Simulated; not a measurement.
Runs of the program on CuO. The typed cell holds 2 atoms: a = 2.993 Å, b = 2.993 Å, c = 2.993 Å, α = 60.00°, β = 60.00°, γ = 60.00°. The cell comes from a database or a generator and needn't be the stable form of this composition.

```csv
task,level,potentials or basis,U,cell,k mesh,cutoff (eV),points for each segment of the path,hubbard projectors,double counting,atoms under strain,mesh quality,gap on the mesh (eV),pressure (GPa),relaxed volume (Å³/atom),largest force (eV/Å)
band structure,PBE,NC,-,as given,11 × 11 × 11,1252,14,-,-,-,not flagged,none,18.4,-,0.95
band structure,PBE+U,built-in PAW,Cu d U = 5.3 eV,as given,11 × 11 × 11,420,14,ortho-atomic (the default),fll (the default),-,not flagged,none,21.3,-,1.27
relaxation of cell and atoms,LDA+U,built-in PAW,Cu d U = 5.3 eV,relaxed,11 × 11 × 11,420,-,ortho-atomic (the default),fll (the default),-,not flagged,none,0.0,8.88,-
relaxation of cell and atoms,PBEsol+D3(BJ),built-in PAW,-,relaxed,11 × 11 × 11,420,-,-,-,-,not flagged,none,0.0,8.89,-
single point,PBE,built-in PAW,-,as given,19 × 19 × 19,420,-,-,-,-,not flagged,none,18.5,-,0.94
elastic constants,LDA,built-in PAW,-,as given,9 × 9 × 9,420,-,-,-,relaxed,not flagged,none,-15.1,-,-
relaxation of cell and atoms,PBEsol+U,built-in PAW,Cu d U = 4.5 eV,relaxed,11 × 11 × 11,420,-,ortho-atomic (the default),fll (the default),-,not flagged,none,0.0,9.20,-
single point,PBE,built-in PAW,-,as given,11 × 11 × 11,300,-,-,-,-,not flagged,none,17.8,-,(c)
relaxation of cell and atoms,BLYP+D3(BJ),built-in PAW,-,relaxed,11 × 11 × 11,420,-,-,-,-,not flagged,none,0.0,(a),-
single point,PBE,built-in PAW,-,as given,4 × 4 × 4,420,-,-,-,-,coarse,none,18.5,-,(b)
```

Alike in all rows: no spin polarisation; smearing fermi-dirac 0.05 eV.

Problem. Estimate the missing entries.

Solution. (a) 9.38; (b) 0.91; (c) 0.84.

Caveats: some runs use coarse meshes; an odd number of electrons without spin polarisation forces a metal; a magnetic or distorted state may lie lower; the run has no spin polarisation; semilocal functionals often make such compounds metallic where correlation or magnetic order opens a gap, which also shifts bond lengths (some runs); so large a pressure means that the cell lies far from this level's equilibrium, or that cutoff or potentials fall short (some runs); the PAW data sets come from PBE, with cores solved anew for the run's functional, which leaves a small shift of forces and pressure (some runs); the plane-wave basis is chosen anew once the cell has moved, so the energies of steps on either side of that aren't comparable (some runs).

A gap of «none» marks a metal or a gap under the smearing width.

Time and hardware: 10 timed runs behind this (inputs of 2 atoms) took 0.81 s to 3.1 min of wall time each (median 1.7 min), on 2 threads of Arm Neoverse V1. Of these: PBE single point (3 runs), 0.81 to 50 s each; PBE+U band structure, 23 s; BLYP+D3(BJ) cell relaxation, 2.1 min; PBEsol+D3(BJ) cell relaxation, 2.4 min; LDA+U cell relaxation, 3 min; LDA elastic-constant run, 3.1 min. Launch command: `dft run input.yaml --threads 2 --pin off --max-ram 5632MiB --backend cpu --events-out ev --progress --plain --runs-dir out`. This isn't a like-for-like benchmark. The hosts were shared, and the program was a development build.
